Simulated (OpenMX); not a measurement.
## CuO (Tenorite) under changes of volume

One of the cells (10.163 Å³/atom); the others are scaled copies at fixed shape and fractional positions:

```xyz
4
Lattice="2.3447 -1.7134 0.0000 2.3447 1.7134 0.0000 -0.8606 0.0000 5.0594" Properties=species:S:1:pos:R:3 pbc="T T T"
Cu    0.7420   -0.8457    2.5297
Cu    1.1723    0.8457    0.0000
O     1.6421    0.2841    3.8133
O     2.0724   -0.2841    1.2836
```

- Program: OpenMX 3.8.5
- Functional: PBE
- Potentials or basis: OpenMX 2013 PBE set, Cu6.0H-s2p2d1, O6.0-s2p2, fixed grid of 36 × 36 × 70 points
- k mesh: 11 × 11 × 5
- Occupations: fermi-dirac, width 0.05 eV
- Spin: no spin polarisation

```tsv
volume (Å³/atom)	energy over the lowest point (meV/atom)	largest force (eV/Å)
9.553	?	?
9.756	45.81	1.131
9.959	26.27	0.999
10.163	12.56	0.947
10.366	4.01	0.929
10.569	0.00	0.818
10.772	0.18	0.773
```

**Question.** What does the run at 9.553 Å³/atom give?

**Answer.** Energy over the lowest point 71.71 meV/atom; largest force 1.155 eV/Å.

Worked out: A Birch-Murnaghan fit of order 3 (a polynomial in V^(-2/3)) to the other rows has its minimum at 10.66 Å³/atom with B0 = V·E''(V) = 161 GPa and B' = 5.0 at fixed shape and positions, which overstates the stiffness. It gives 71.79 meV/atom at 9.553 Å³/atom, against the run's 71.71.

Energies are extrapolated to zero smearing.

Caveats: the transition metal has a single d function, too few for pressures, volumes and moments; the basis of atomic orbitals isn't converged, which shifts pressures, moduli and gaps; the run has no spin polarisation; forces of over 1 eV/Å show positions far from the minimum, so gaps and moduli don't describe the material at rest (some runs).

Cost: 7 timed runs behind this (PBE single point; inputs of 4 atoms) took 84 s to 1.7 min of wall time each (median 92 s), on one thread of Arm Neoverse V1. Launch command: `openmx CuO.dat -nt 1 > CuO.std`. The hosts were shared with other jobs.
